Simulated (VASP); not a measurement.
A run of VASP 6.6.1 is set up as follows.

Contents of INCAR:

```
PREC = Accurate ; ENCUT = 520
EDIFF = 1E-6 ; ISMEAR = 0
SIGMA = 0.1 ; LREAL = F
LASPH = T ; NELM = 60
ALGO = Fast ; ISIF = 2
LWAVE = F ; LCHARG = F
GGA = PE ; NBANDS = 16
```

The input KPOINTS:

```
Automatic mesh
0
Gamma
  6 6 6
```

POSCAR

```
AlRh
1.0
    2.9773225800      0.0000000000      0.0000000000
    0.0000000000      2.9773225800      0.0000000000
    0.0000000000      0.0000000000      2.9773225800
Al Rh
1 1
Direct
    0.0000000000      0.0000000000      0.0000000000
    0.5000000000      0.5000000000      0.5000000000
```

Potentials or basis: VASP PAW PBE potentials, release 64 (Al, Rh_pv).

Run with:

```console
$ cat potpaw_PBE.64/Al/POTCAR potpaw_PBE.64/Rh_pv/POTCAR > POTCAR
$ mpirun -np 1 vasp_std > vasp.out
```

**Question.** What does it give for the band gap on the k mesh?

**Answer.** None (metal or under the smearing width).

**Question.** Predict the pressure.

**Answer.** 5.3 GPa.

Run time: the PBE single point behind this (2 atoms in its input) took 4.6 s of wall time on one MPI rank of Intel Xeon Platinum 8488C (Sapphire Rapids). The host was shared, so the time is rough.
